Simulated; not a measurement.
EuN, one cell by several methods

```yaml
crystal:
  lattice:
    - [0.00000, 2.53470, 2.53470]
    - [2.53470, 0.00000, 2.53470]
    - [2.53470, 2.53470, 0.00000]
  atoms:
    - { symbol: Eu, position: [0.00000, 0.00000, 0.00000] }
    - { symbol: N, position: [0.50000, 0.50000, 0.50000] }
```

Atoms are numbered in the order listed.

Conventional cell: a = 5.069 Å, b = 5.069 Å, c = 5.069 Å, α = 90.00°, β = 90.00°, γ = 90.00°. Around Eu (atom 1) lie 6 N at 2.53 Å. N (atom 2) has 6 Eu at 2.53 Å as nearest neighbours.

The cell is the one relaxed in the Materials Project (mp-20340), not relaxed further here; entries there can be hypothetical.

Where the f shell is localised, expect the real compound to differ from this run without U.

Other magnetic orders may lie lower; this is the state that the run reached.

Spin–orbit coupling is left out, though it moves levels of the heavy atoms by tenths of an eV or more.

Levels of theory: DFT, PBE, PAW with the program's default frozen-core files, scalar-relativistic; DFT, PBE, all-electron PAW with datasets made for the crystal, scalar-relativistic; DFT, PBE, all-electron LAPW, scalar-relativistic.

For PAW: a Γ-centred 11×11×11 k mesh, Fermi–Dirac smearing of 0.08 eV, cutoff 420 eV, spin-polarised from start moments Eu1 7, N2 -1 μB. The crystal-made all-electron datasets (AE datasets) take a cutoff of 300 eV at this cell. LAPW targets a basis error of 0.5 meV/atom. The runs share mesh, smearing and spin set-up. Plane-wave (PAW) pressures include the program's estimate of the Pulay term.

Stress and pressure are positive in compression.

```tsv
method	moment of the cell (μB)	site moments (μB)	symmetry operations kept	pressure (GPa)
PAW	6.00	Eu1 6.17, N2 -0.40	48	-1.83
AE datasets	6.00	Eu1 6.18, N2 -0.40	48	-1.65
LAPW	6.00	Eu1 6.32, N2 -0.39	48	-1.65
```

Question: Can the differences be read as the error of the PAW files?

Answer: Yes, as far as these numbers show: moments and symmetry agree, so the runs reached one state, and PAW's pressure is off by -0.18 GPa.

Cost: 3 timed runs behind this (inputs of 2 atoms) needed 17 to 52 s of wall time each, on one thread (processor not recorded). The program was a development build.
